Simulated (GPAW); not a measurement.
Write an ASE script for GPAW 26.7.0 that does the following.

| Property | Result |
| --- | --- |
| Task | band structure |
| Functional | PBE |
| Potentials or basis | GPAW PAW data sets (gpaw-data 1.2.1) |
| Cutoff | 600 eV |
| Basis | pw |
| k mesh | 6 × 6 × 6 |
| Occupations | fermi-dirac, width 0.05 eV |
| Spin | no spin polarisation |
| Maxiter | 150 |
| Band path | GXWKGLUWLK,UX |
| Band points | 80 |

The structure of HgS lies in POSCAR:

```
HgS
1.0
    0.0000000000      2.9258500000      2.9258500000
    2.9258500000      0.0000000000      2.9258500000
    2.9258500000      2.9258500000      0.0000000000
Hg S
1 1
Direct
    0.0000000000      0.0000000000      0.0000000000
    0.7500000000      0.7500000000      0.7500000000
```

Measurements of this composition are mostly on another form, of space group No. 152.

These files were run (other wordings do the same):

run.py

```python
from ase.dft.bandgap import bandgap
from ase.io import read, write
from ase.units import GPa
from gpaw import GPAW, PW

atoms = read('POSCAR')

calc = GPAW(mode=PW(600),
            xc='PBE',
            kpts={'size': (6, 6, 6), 'gamma': True},
            occupations={'name': 'fermi-dirac', 'width': 0.05},
            nbands=18,
            convergence={'density': 1e-05, 'energy': 1e-05},
            maxiter=150,
            txt='gpaw.txt')
atoms.calc = calc
energy = atoms.get_potential_energy()
forces = atoms.get_forces()
stress = atoms.get_stress()
calc.write('gs.gpw')
write('result.traj', atoms)
print(f'Energy: {energy:.6f} eV')
print('Forces (eV/A):')
print(forces.round(4))
print('Stress (GPa):', (stress / GPa).round(3))
print('Fermi level:', round(calc.get_fermi_level(), 4), 'eV')
print(f'Gap: {bandgap(calc)[0]:.4f} eV, direct: {bandgap(calc, direct=True)[0]:.4f} eV')

path = atoms.cell.bandpath('GXWKGLUWLK,UX', npoints=80, eps=1e-4)
bs_calc = calc.fixed_density(kpts=path, symmetry='off', nbands=30,
                             convergence={'bands': 'CBM+6.0', 'eigenstates': 1e-6}, txt='bands.txt')
bs = bs_calc.band_structure()
bs.write('bs.json')
print(f'Gap on the path: {bandgap(bs_calc)[0]:.4f} eV')
```

Potentials or basis: GPAW PAW data sets (gpaw-data 1.2.1), pw.

The run is started by

```console
$ OMP_NUM_THREADS=1 python run.py
```

Results of the run:

The pressure is 4.8 GPa and the band gap along the path is none (metal or under the smearing width).

Caveat: spin-orbit coupling is left out, which moves the levels of the heavy elements.

Wall time 51 s on 1 thread of Arm Neoverse V1, on a shared host, peak memory 0.27 GiB.
